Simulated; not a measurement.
Input file:

```yaml
crystal:
  lattice:
    - [-0.014335785, 3.287946735, 3.24192132]
    - [3.09994128, 0.00301806, 3.224567475]
    - [3.120313185, 3.290964795, -0.017353845]
  atoms:
    - { symbol: Li, position: [0.2520225575, 0.2493735711, 0.2504039018] }
    - { symbol: Li, position: [0.7746151501, 0.7461225423, 0.7532830361] }
    - { symbol: Li, position: [0.4997713763, 0.5163572626, 0.4934339278] }
    - { symbol: Hg, position: [-0.0264106081, -0.0118518519, 0.0028806584] }
basis:
  ecutwfc: 420
kpoints:
  mp_grid: { grid: [10, 10, 10] }
hamiltonian:
  xc: pbesol
scf:
  occupations: { method: gaussian, width: 0.1 }
output:
  forces: true
  stress: true
  eigenvalues: true
  populations: true
```

It can be run as
```bash
dft run input.yaml --threads 1 --pin off --backend cpu --events-out ev --progress --plain --runs-dir out  # memory cap (--max-ram) not shown
```

Level of theory: DFT PBEsol, scalar-relativistic, plane waves, PAW.

Part of what the program printed, abridged:

```
Pseudopotentials: kind: paw
Pseudopotential: Li, paw, valence charge 3, recommended cutoff 420 eV (normal)
Pseudopotential: Hg, paw, valence charge 20, recommended cutoff 420 eV (normal)
Functional definition: PBEsol
Crystal: 4 atoms, lattice volume = 66.454 Å³
Basis set: ecut = 420 eV, 1309 PW (Γ), exchange–correlation on 64×60×64 points (8 copies of the dense FFT grid, shifted against one another)
Bands: 19, of which v1, the nominal top of the filled ones, is band 15 counted from 1 (14 counted from 0)
Symmetry: 1 space group operations
Space group: P1 (ITA 1), of the structure as read, at distance tolerance 4.1e-5 Å
k-points: 504 of 1000 (time reversal used)
Initial density: superposition of atomic densities (neutral atoms: chi_scale 0, normalization atom), corrected by the library's trained network
Initial wavefunctions: pseudopotential atomic-orbital guess
Functional: x = pbesol(κ = 0.804, μ = 0.12345679), c = pbesol(β = 0.046)
SCF iter   1: F=—  HF=-14278.156371 eV  |F-HF|=—  |Δ(HF+E_count)|=         —  Δρ=2.59e-3  dr2=4.84e-3  ethr=1.77e-3  ⟨swp⟩=4.4  Hψ=39117  notcnv=0
SCF iter   2: F=—  HF=-14278.153990 eV  |F-HF|=—  |Δ(HF+E_count)|=   2.38e-3  Δρ=1.11e-3  dr2=1.01e-3  ethr=1.67e-5  ⟨swp⟩=2.7  Hψ=19035  notcnv=0
SCF iter   3: F=—  HF=-14278.153340 eV  |F-HF|=—  |Δ(HF+E_count)|=   6.51e-4  Δρ=2.91e-4  dr2=1.09e-4  ethr=3.49e-6  ⟨swp⟩=2.1  Hψ=14016  notcnv=0
SCF iter   4: F=—  HF=-14278.153311 eV  |F-HF|=—  |Δ(HF+E_count)|=   2.85e-5  Δρ=1.20e-4  dr2=1.15e-5  ethr=3.75e-7  ⟨swp⟩=2.1  Hψ=11753  notcnv=0
SCF iter   5: F=—  HF=-14278.153310 eV  |F-HF|=—  |Δ(HF+E_count)|=   1.40e-6  Δρ=2.44e-5  dr2=5.54e-7  ethr=3.95e-8  ⟨swp⟩=3.0  Hψ=16389  notcnv=0
SCF iter   6: F=-14278.153309 eV  HF=-14278.153310 eV  |F-HF|=3.76e-8  |Δ(HF+E_count)|=   7.36e-8  Δρ=8.67e-6  dr2=7.05e-8  ethr=3.45e-10  ⟨swp⟩=5.8  Hψ=36872  notcnv=0
SCF 1 converged in 6 iterations: F = -14278.153309 eV  dr2 = 7.05e-8
SCF converged after 6 iterations
Free energy (F): -14278.153309 eV
Harris-Foulkes:  -14278.153310 eV  (|F-HF|=3.76e-8)
Internal energy: -14278.143953 eV  (E = F + TS)
E sigma→0 (E₀):  -14278.148631 eV
Entropy (-TS):   -0.009357 eV (-2.339 meV/atom)
Fermi energy:    6.733910 eV
--- Per-component energies (eV) ---
  E_band       = -776.181941
  E_kinetic    = 670.495318
  E_local      = -3778.398983  (includes V_loc(G=0)·N_el)
  E_nonlocal   = -25.767824
  E_hartree    = 1569.252703
  E_xc         = -251.480826
  E_vxc        = -303.935505  (∫ρ·V_xc dr)
  E_paw        = -9858.163747  (= ΣΔE_a)
  E_vpaw       = -477.092442  (= ΣTr[D̂ρ^β])
  E_aug_tail   = 0.000899  (compensation charges beyond the density's cutoff)
  E_ewald      = -2604.410144
  E_core_change = 0.328651  (= ΣΔE_core)
  E_smearing   = -0.009357  (= −TS)
--- Forces (eV/Å), atoms counted from 1 ---
  atom   1  Li     0.03040881    -0.09854215    -0.07718417
  atom   2  Li    -0.11532423    -0.38695762    -0.30384759
  atom   3  Li    -0.07600760     0.14696268    -0.03834756
  atom   4  Hg     0.16090890     0.33852829     0.41934098
--- Stress (GPa, compression-positive) ---
        1.037062       0.107082       0.325243
        0.107082       0.618048       0.365133
        0.325243       0.365133       0.605888
  P = ⅓ Tr σ = 0.7537 GPa (7.537 kbar)
--- Band table (eV; the first three rows and the last of 504) ---
  k-point 0: bands = ["-108.6555", "-57.0202", "-57.0036", "-57.0012", "-38.9848", "-38.6112", "-38.6003", "-0.5810", "-0.5595", "-0.5322", "-0.3790", "-0.3712", "0.1121", "9.7899", "9.9770", "10.1128", "11.4258", "11.5917", "11.6648"]
  k-point 1: bands = ["-108.6555", "-57.0202", "-57.0037", "-57.0012", "-38.9846", "-38.6110", "-38.6006", "-0.5751", "-0.5503", "-0.5253", "-0.3805", "-0.3738", "0.1944", "8.7422", "9.7609", "9.8318", "11.7582", "11.8912", "12.0528"]
  k-point 2: bands = ["-108.6555", "-57.0202", "-57.0037", "-57.0012", "-38.9843", "-38.6103", "-38.6014", "-0.5638", "-0.5299", "-0.5133", "-0.3840", "-0.3707", "0.4421", "7.1878", "9.4192", "9.4606", "11.3089", "11.7143", "12.2786"]
  k-point 503: bands = ["-108.6555", "-57.0203", "-57.0037", "-57.0012", "-38.9835", "-38.6069", "-38.6054", "-0.5460", "-0.5079", "-0.4995", "-0.3464", "-0.3240", "1.5221", "4.3230", "8.6849", "9.1363", "10.3047", "10.4587", "11.9267"]
--- Löwdin populations: 4 sites ---
  site symbol q [e]
     0     Li      2.9418
     1     Li      2.9394
     2     Li      2.8490
     3     Hg     19.4823
  spilling = 0.027155 (of n_electrons = 29.000000)
```

Self-consistency was reached.

Spin–orbit coupling is left out, which can shift energies with elements as heavy as these.

Time and hardware: the PBEsol single point behind this (4 atoms in its input) took 31 s of wall time on one thread (processor not recorded). The program was a development build.
